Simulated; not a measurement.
## How far is PAW off for Sr?

```
Sr
1.0
    -3.70636    3.70636    2.02088
     3.70636   -3.70636    2.02088
     3.70636    3.70636   -2.02088
Sr
2
Cartesian
  0.0000 3.7064 1.0104
  0.0000 0.0000 0.0000
```

Atoms are numbered in the order listed.

Conventional cell: a = 7.413 Å, b = 7.413 Å, c = 4.042 Å, α = 90.00°, β = 90.00°, γ = 90.00°. Sr (atom 1) has 6 Sr at 3.84 to 4.04 Å as nearest neighbours.

Structure from Materials Project entry mp-10617 (possibly hypothetical), not relaxed further.

Methods: DFT, r2SCAN, PAW with the program's default frozen-core files, scalar-relativistic; DFT, r2SCAN, all-electron PAW with datasets made for the crystal, scalar-relativistic; DFT, r2SCAN, all-electron LAPW, scalar-relativistic.

For PAW: a Γ-centred 12×12×12 k mesh, Fermi–Dirac smearing of 0.05 eV, cutoff 500 eV, no spin polarisation; the PAW files were made with PBE, and the program remakes their frozen cores for this functional. The crystal-made all-electron datasets (AE datasets) take a cutoff of 200 eV at this cell. LAPW targets a basis error of 0.5 meV/atom. The runs share mesh, smearing and spin set-up. Plane-wave (PAW) pressures include the program's estimate of the Pulay term.

Stress and pressure are positive in compression.

Levels count from the Fermi level.

| quantity | PAW | AE datasets | LAPW |
| --- | --- | --- | --- |
| pressure (GPa) | 0.02 | 0.01 | 0.02 |
| stress xx (GPa) | 0.08 | 0.07 | 0.08 |
| stress zz (GPa) | -0.10 | -0.10 | -0.10 |
| highest filled level at Γ (eV) | -0.325 | -0.325 | -0.324 |
| lowest empty level at Γ (eV) | 0.951 | 0.951 | 0.951 |
| highest filled level at X (eV) | -1.925 | -1.925 | -1.926 |
| lowest empty level at X (eV) | 1.319 | 1.319 | 1.319 |
| highest filled level at P (eV) | -0.047 | -0.047 | -0.047 |

PAW's pressure differs from the LAPW value by about 0.01 GPa or less.

Time and hardware: 3 timed runs behind this (inputs of 2 atoms) took 37 to 60 s of wall time each, on one thread (processor not recorded). The program was a development build.
